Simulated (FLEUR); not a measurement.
# AlAu (Pm-3m) in FLEUR: notebook

Runs on AlAu. Level: PBEsol. Tasks: single point.

All numbers are computed with FLEUR MaX-R8.1 (later development tree); they aren't measurements. Logs are shortened: lines on timing, memory, paths and dates and some standing lists are left out, and cuts for length are marked.

## (1) The crystal as given

It takes space group Pm-3m (No. 221, cubic). Conventional cell: a = 3.169 Å, b = 3.169 Å, c = 3.169 Å, α = 90.00°, β = 90.00°, γ = 90.00°. Au (site symmetry m-3m) is surrounded by 8 Al at 2.74 Å. Al (site symmetry m-3m) has 8 Au at 2.74 Å as nearest neighbours.

The cell comes from a database or a generator and needn't be the stable form of this composition.

## (2) Single point, PBEsol

inp.xml reads:

```xml
<?xml version="1.0" encoding="UTF-8" standalone="no"?>
<fleurInput fleurInputVersion="0.39">
   <comment>
      AlAu                                                                                                
   </comment>
   <calculationSetup>
      <cutoffs Kmax="4.64" Gmax="14.4" GmaxXC="14.4" numbands="0"/>
      <scfLoop itmax="60" minDistance="0.00001" maxIterBroyd="15" imix="Anderson" alpha="0.05" precondParam="0.0" spinf="2.0" sdNocoIR="T"/>
      <coreElectrons ctail="T" frcor="F" kcrel="0" coretail_lmax="0"/>
      <xcFunctional name="PBEs" relativisticCorrections="F"/>
      <magnetism jspins="1"/>
      <soc l_soc="F" theta="0.0" phi="0.0" spav="F"/>
      <expertModes spex="0" secvar="F"/>
      <geometryOptimization l_f="F" forcealpha="1.0" forcemix="BFGS" epsdisp="0.00001" epsforce="0.00001"/>
      <ldaU l_linMix="F" mixParam="0.05" spinf="1.0"/>
   </calculationSetup>
   <cell>
      <bzIntegration valenceElectrons="30.0" mode="hist" fermiSmearingEnergy="0.00183747">
         <kPointListSelection listName="default-1"/>
         <!-- k-points included here -->
         <xi:include xmlns:xi="http://www.w3.org/2001/XInclude" href="kpts.xml"> </xi:include>
      </bzIntegration>
      <!-- symmetry operations included here -->
      <xi:include xmlns:xi="http://www.w3.org/2001/XInclude" href="sym.xml"> </xi:include>
      <bulkLattice scale="1.0">
         <bravaisMatrix>
            <row-1>    5.9890870046135110     0.0000000000000000     0.0000000000000000</row-1>
            <row-2>    0.0000000000000000     5.9890870046135110     0.0000000000000000</row-2>
            <row-3>    0.0000000000000000     0.0000000000000000     5.9890870046135110</row-3>
         </bravaisMatrix>
      </bulkLattice>
   </cell>
   <atomSpecies>
      <species name="Gold (Au)" element="Au" atomicNumber="79">
         <mtSphere radius="2.39" gridPoints="843" logIncrement="0.016"/>
         <atomicCutoffs lmax="10" lnonsphr="10"/>
         <electronConfig flipSpins="F">
            <coreConfig>(1s1/2) (2s1/2) (2p1/2) (2p3/2) (3s1/2) (3p1/2) (3p3/2) (4s1/2) (3d3/2) (3d5/2) (4p1/2) (4p3/2) (4d3/2) (4d5/2) (4f5/2) (4f7/2)</coreConfig>
            <valenceConfig>(5s1/2) (5p1/2) (5p3/2) (6s1/2) (5d3/2) (5d5/2)</valenceConfig>
            <stateOccupation state="(6s1/2)" spinUp="0.500000" spinDown="0.500000"/>
         </electronConfig>
         <energyParameters s="6" p="6" d="5" f="5"/>
         <lo type="SCLO" l="0" n="5" eDeriv="0"/>
         <lo type="SCLO" l="1" n="5" eDeriv="0"/>
         <lo type="SCLO" l="1" n="5" eDeriv="1"/>
         <lo type="SCLO" l="2" n="5" eDeriv="2"/>
         <lo type="SCLO" l="3" n="5" eDeriv="2"/>
      </species>
      <species name="Aluminum (Al)" element="Al" atomicNumber="13">
         <mtSphere radius="2.11" gridPoints="745" logIncrement="0.015"/>
         <atomicCutoffs lmax="9" lnonsphr="9"/>
         <electronConfig flipSpins="F">
            <coreConfig>(1s1/2)</coreConfig>
            <valenceConfig>(2s1/2) (2p1/2) (2p3/2) (3s1/2) (3p1/2) (3p3/2)</valenceConfig>
            <stateOccupation state="(3p1/2)" spinUp="0.166667" spinDown="0.166667"/>
            <stateOccupation state="(3p3/2)" spinUp="0.333333" spinDown="0.333333"/>
         </electronConfig>
         <energyParameters s="3" p="3" d="3" f="4"/>
         <lo type="SCLO" l="0" n="2" eDeriv="0"/>
         <lo type="SCLO" l="1" n="2" eDeriv="0"/>
         <lo type="SCLO" l="2" n="3" eDeriv="2"/>
         <lo type="SCLO" l="3" n="4" eDeriv="2"/>
      </species>
   </atomSpecies>
   <atomGroups>
      <atomGroup species="Gold (Au)">
         <relPos label="                   1">1.000/2.000 1.000/2.000 1.000/2.000</relPos>
         <force calculate="T" relaxXYZ="TTT"/>
      </atomGroup>
      <atomGroup species="Aluminum (Al)">
         <relPos label="                   2">.0000000000 .0000000000 .0000000000</relPos>
         <force calculate="T" relaxXYZ="TTT"/>
      </atomGroup>
   </atomGroups>
   <output dos="F" band="F" slice="F">
      <checks vchk="F" cdinf="F"/>
      <bandDOS minEnergy="-.5*Htr" maxEnergy="0.5*Htr" sigma="0.015" storeEVData="T"/>
      <vacuumDOS vacdos="F" integ="F" star="F" nstars="0" locx1="0.0" locy1="0.0" locx2="0.0" locy2="0.0" nstm="0" tworkf="0.0"/>
      <unfoldingBand unfoldBand="F" supercellX="1" supercellY="1" supercellZ="1"/>
      <plotting iplot="0" polar="F">
         <plot TwoD="T" vec1="  1.0  0.0  0.0" vec2="  0.0  1.0  0.0" vec3="  0.0  0.0  1.0" zero="  0.0  0.0  0.0" file="plot"/>
      </plotting>
      <chargeDensitySlicing numkpt="0" minEigenval="0.0" maxEigenval="0.0" nnne="0" pallst="F"/>
      <specialOutput eonly="F"/>
      <moessbauerParams electricFieldGradient="T" isomerShift="T" coreHyperfine="T" valenceHyperfine="T"/>
      <magneticCircularDichroism mcd="F" energyLo="-10.0" energyUp="0.0"/>
   </output>
  <!-- We include the file relax.xml here to enable relaxations (see documentation) -->
  <xi:include xmlns:xi="http://www.w3.org/2001/XInclude" href="relax.xml"> <xi:fallback/> </xi:include>
</fleurInput>
```

crystal.txt reads:

```
AlAu
&input cartesian=F /
3.1692883570  0.0000000000  0.0000000000
0.0000000000  3.1692883570  0.0000000000
0.0000000000  0.0000000000  3.1692883570
1.8897261246
1.0 1.0 1.0

2
79 0.5000000000  0.5000000000  0.5000000000
13 0.0000000000  0.0000000000  0.0000000000

&kpt div1=8 div2=8 div3=8 gamma=T /
```

Potentials or basis: all-electron, FLAPW.

Started as:

```console
> inpgen -f crystal.txt -profile fastHighL
> # inp.xml edited to the form shown
> fleur_MPI
```

The log of the run:

```text
Welcome to FLEUR        (www.flapw.de)
      MaX-Release 8.1          (www.max-centre.eu)

 ========== k-point set info ==========
 Selected k-point list: default-1
 k-point list type: mesh
 8 x 8 x 8
 Number of k points: 35

 ------------Calculation Setup---------------------------
 Number of MPI-tasks      :            1
 Number of PE/node        :            1
 Number of OMP-threads    :            1
 Most efficient MPI parallelization for:
           1           5           7          35
 Additional eigenvalue parallelization possible
 Number of basis functions:          447
 Approximate size of matrices (H+S) per k-point:         0.003 GB
 --------------------------------------------------------
 Iteration:     1   Distance:      16.97345607 me/bohr^3
 Iteration:     2   Distance:      14.45847729 me/bohr^3
 Iteration:     3   Distance:       5.97318859 me/bohr^3
 Iteration:     4   Distance:       3.91124526 me/bohr^3
 Iteration:     5   Distance:       1.99741452 me/bohr^3
 Iteration:     6   Distance:       0.48261415 me/bohr^3
 Iteration:     7   Distance:       0.20070325 me/bohr^3
 Iteration:     8   Distance:       0.06783282 me/bohr^3
 Iteration:     9   Distance:       0.12685090 me/bohr^3
 Iteration:    10   Distance:       0.00875811 me/bohr^3
 Iteration:    11   Distance:       0.00546460 me/bohr^3
 Iteration:    12   Distance:       0.00262910 me/bohr^3
 Iteration:    13   Distance:       0.00017910 me/bohr^3
 Iteration:    14   Distance:       0.00033473 me/bohr^3
 Iteration:    15   Distance:       0.00002114 me/bohr^3
 Iteration:    16   Distance:       0.00001745 me/bohr^3
 Iteration:    17   Distance:       0.00000587 me/bohr^3

 ********************************************************************
 Run finished successfully
 Stop message:
   all done
 ********************************************************************
```

Wall time 49 s (1 thread of Arm Neoverse V2, shared host); peak memory 0.07 GiB.

Results:

```
Free energy                                           : -524772.6049 eV
Band gap on the k mesh                                : none (metal or under the smearing width)
Valence electrons inside the program's atomic spheres : Au 17.17; Al 9.00 (radii Au 2.39, Al 2.11 bohr)
```

Levels at points of the mesh, in eV from the Fermi level:
| k point | band 12 | band 13 | band 14 | band 15 | band 16 | band 17 | band 18 | band 19 |
| --- | --- | --- | --- | --- | --- | --- | --- | --- |
| (0.00, 0.00, 0.00) | -4.90 | -4.90 | -4.90 | 2.83 | 2.83 | 2.83 | 7.22 | 7.49 |
| (0.00, 0.00, 0.50) | -5.86 | -5.86 | -4.77 | -3.37 | 5.62 | 7.33 | 7.33 | 8.28 |
| (0.00, 0.50, 0.50) | -5.63 | -3.98 | -3.74 | -3.74 | -1.27 | 0.97 | 7.37 | 10.92 |
| (0.50, 0.50, 0.50) | -3.93 | -3.93 | -0.30 | 0.76 | 0.76 | 0.76 | 2.33 | 3.78 |

Core levels (eV from the Fermi level):
```csv
atom,levels
1 Au,"1s1/2 -80628.1, 2s1/2 -14214.2, 2p1/2 -13629.8, 2p3/2 -11794.8, 3s1/2 -3353.8, 3p1/2 -3091.3, 3p3/2 -2686.4, 4s1/2 -726.9, 3d3/2 -2251.0, 3d5/2 -2164.0, 4p1/2 -615.1, 4p3/2 -517.9, 4d3/2 -335.0, 4d5/2 -316.9, 4f5/2 -82.3, 4f7/2 -78.4"
2 Al,1s1/2 -1504.0
```

Spin-orbit coupling is left out, which matters for the levels of Au.

## (3) Single point, PBEsol

This run uses another cell than the first one, of 15.08 Å³/atom, 0.947 times its volume.

Edit inp.xml of step 2 so:

```diff
@@ -26,5 +26,5 @@
          <bravaisMatrix>
-            <row-1>    5.9890870046135110     0.0000000000000000     0.0000000000000000</row-1>
-            <row-2>    0.0000000000000000     5.9890870046135110     0.0000000000000000</row-2>
-            <row-3>    0.0000000000000000     0.0000000000000000     5.9890870046135110</row-3>
+            <row-1>    5.8821160726970874     0.0000000000000000     0.0000000000000000</row-1>
+            <row-2>    0.0000000000000000     5.8821160726970874     0.0000000000000000</row-2>
+            <row-3>    0.0000000000000000     0.0000000000000000     5.8821160726970874</row-3>
          </bravaisMatrix>
@@ -34,3 +34,3 @@
       <species name="Gold (Au)" element="Au" atomicNumber="79">
-         <mtSphere radius="2.39" gridPoints="843" logIncrement="0.016"/>
+         <mtSphere radius="2.39" gridPoints="829" logIncrement="0.016"/>
          <atomicCutoffs lmax="10" lnonsphr="10"/>
@@ -49,3 +49,3 @@
       <species name="Aluminum (Al)" element="Al" atomicNumber="13">
-         <mtSphere radius="2.11" gridPoints="745" logIncrement="0.015"/>
+         <mtSphere radius="2.11" gridPoints="731" logIncrement="0.016"/>
          <atomicCutoffs lmax="9" lnonsphr="9"/>
```

crystal.txt reads:

```
AlAu
&input cartesian=F /
3.1126817776  0.0000000000  0.0000000000
0.0000000000  3.1126817776  0.0000000000
0.0000000000  0.0000000000  3.1126817776
1.8897261246
1.0 1.0 1.0

2
79 0.5000000000  0.5000000000  0.5000000000
13 0.0000000000  0.0000000000  0.0000000000

&kpt div1=8 div2=8 div3=8 gamma=T /
```

Potentials or basis: all-electron, FLAPW.

Started as:

```console
> inpgen -f crystal.txt -profile fastHighL
> # inp.xml edited to the form shown
> fleur_MPI
```

The log of the run:

```text
Welcome to FLEUR        (www.flapw.de)
      MaX-Release 8.1          (www.max-centre.eu)

 ========== k-point set info ==========
 Selected k-point list: default-1
 k-point list type: mesh
 8 x 8 x 8
 Number of k points: 35

 ------------Calculation Setup---------------------------
 Number of MPI-tasks      :            1
 Number of PE/node        :            1
 Number of OMP-threads    :            1
 Most efficient MPI parallelization for:
           1           5           7          35
 Additional eigenvalue parallelization possible
 Number of basis functions:          430
 Approximate size of matrices (H+S) per k-point:         0.003 GB
 --------------------------------------------------------
 Iteration:     1   Distance:      17.98330228 me/bohr^3
 Iteration:     2   Distance:      15.37134879 me/bohr^3
 Iteration:     3   Distance:       6.28107922 me/bohr^3
 Iteration:     4   Distance:       3.74989798 me/bohr^3
 Iteration:     5   Distance:       2.13179493 me/bohr^3
 Iteration:     6   Distance:       0.36376338 me/bohr^3
 Iteration:     7   Distance:       0.20822709 me/bohr^3
 Iteration:     8   Distance:       0.07464207 me/bohr^3
 Iteration:     9   Distance:       0.04221046 me/bohr^3
 Iteration:    10   Distance:       0.00733565 me/bohr^3
 Iteration:    11   Distance:       0.00397244 me/bohr^3
 Iteration:    12   Distance:       0.00183140 me/bohr^3
 Iteration:    13   Distance:       0.00029809 me/bohr^3
 Iteration:    14   Distance:       0.00017043 me/bohr^3
 Iteration:    15   Distance:       0.00002156 me/bohr^3
 Iteration:    16   Distance:       0.00001790 me/bohr^3
 Iteration:    17   Distance:       0.00000606 me/bohr^3

 ********************************************************************
 Run finished successfully
 Stop message:
   all done
 ********************************************************************
```

Wall time 46 s (1 thread of Arm Neoverse V2, shared host); peak memory 0.07 GiB.

What came out:

```
Free energy                                           : -524772.5549 eV
Band gap on the k mesh                                : none (metal or under the smearing width)
Valence electrons inside the program's atomic spheres : Au 17.23; Al 9.05 (radii Au 2.39, Al 2.11 bohr)
```

Core levels (eV from the Fermi level):
| atom | levels |
| --- | --- |
| 1 Au | 1s1/2 -80628.3, 2s1/2 -14214.5, 2p1/2 -13630.0, 2p3/2 -11795.1, 3s1/2 -3354.0, 3p1/2 -3091.5, 3p3/2 -2686.6, 4s1/2 -727.2, 3d3/2 -2251.3, 3d5/2 -2164.2, 4p1/2 -615.3, 4p3/2 -518.1, 4d3/2 -335.2, 4d5/2 -317.1, 4f5/2 -82.5, 4f7/2 -78.7 |
| 2 Al | 1s1/2 -1504.0 |

(Continued in part 2 of 2.)
